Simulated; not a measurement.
# BaO: the effect of functional

Crystal: BaO.

```
CELL_PARAMETERS angstrom
0.00000 2.71283 2.71283
2.71283 0.00000 2.71283
2.71283 2.71283 0.00000
ATOMIC_POSITIONS crystal
Ba 0.00000 0.00000 0.00000
O 0.50000 0.50000 0.50000
```

The cell isn't the ideal one: volume scaled by 0.96.

Alike in all runs:

| Item | Value |
| --- | --- |
| Program | unnamed code |
| Task | single point |
| Potentials or basis | all-electron LAPW, scalar-relativistic |
| Cutoff | 204 eV (chosen from the basis error) |
| Basis error allowed | 0.001 eV/atom |
| k mesh | 8 × 8 × 8 |
| Occupations | fermi-dirac, width 0.05 eV |
| Spin | no spin polarisation |

```csv
functional,gap on the mesh (eV),pressure (GPa)
LDA,1.66,0.4
PBEsol,?,?
r2SCAN,2.14,5.7
```

Task: What does the run with functional PBEsol give?

Result: gap on the mesh 1.70 eV; pressure 3.0 GPa.

Caveats: spin-orbit coupling is left out, which moves the levels of the heavy elements.

A k mesh can miss the band edges.

Wall times with 2 atoms in the input: PBEsol single point, 3.2 s; LDA single point, 3.4 s; r2SCAN single point, 4.9 s. They ran on one thread of Intel Xeon 6975P-C (Granite Rapids). Each time covers all that its run computed. The hosts were shared, so the times are rough. The program was a development build.
